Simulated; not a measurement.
**How much do the gradients of KPO3 depend on the method?**

Cell: an entry of the Crystallography Open Database (COD), ions relaxed with PBE at fixed cell.

Space group Pnma (No. 62); a = 4.5400, b = 5.8900, c = 12.8000 Å.

| site | Wyckoff | site symmetry | x | y | z |
| --- | --- | --- | --- | --- | --- |
| K | 4c | .m. | 0.2716 | 0.2500 | 0.0896 |
| P | 4c | .m. | 0.8181 | 0.7500 | 0.1736 |
| O9 | 4c | .m. | 0.1630 | 0.7500 | 0.2113 |
| O13 | 8d | 1 | 0.7625 | 0.5303 | 0.1174 |

One atom of each set is listed.

First run. The numbers come from a DFT calculation (PBE, plane waves and PAW, scalar-relativistic, 420 eV cutoff, Γ-centred 5×4×2 k-points, Fermi–Dirac smearing 0.02 eV).

```json
{"site": "K", "V_zz (10²¹ V/m²)": "1.77", "η": "0.94"}
{"site": "P", "V_zz (10²¹ V/m²)": "-7.94", "η": "0.56"}
{"site": "O9", "V_zz (10²¹ V/m²)": "13.40", "η": "0.51"}
{"site": "O13", "V_zz (10²¹ V/m²)": "8.04", "η": "0.19"}
```

Second run. The same atoms and settings, except that the functional is r2SCAN and the cutoff is 500 eV.

(1) What does the second run give?

Results:

(1) 

| site | V_zz | η | change of V_zz |
| --- | --- | --- | --- |
| K | 1.89 | 0.97 | +0.12 |
| P | -8.32 | 0.57 | -0.38 |
| O9 | 13.63 | 0.52 | +0.23 |
| O13 | 8.21 | 0.19 | +0.17 |

The largest change of V_zz is on P, from -7.94 to -8.32. In per cent, |V_zz| changes by +7 on K, +5 on P, +2 on O (all sites that start above 0.5).

For the second run: The largest force is 0.8 eV/Å, so the atoms aren't at the calculated equilibrium and relaxing them would move these values.

Of two timed runs behind this (inputs of 20 atoms), the shorter took 78 s of wall time and the longer 3 min, on one thread of Intel Xeon Platinum 8375C (Ice Lake). Launch command: `dft run input.yaml --threads 1 --pin off --max-ram 3072MiB --backend cpu --events-out ev --progress --plain --runs-dir out`. The hosts were shared, and the program was a development build.
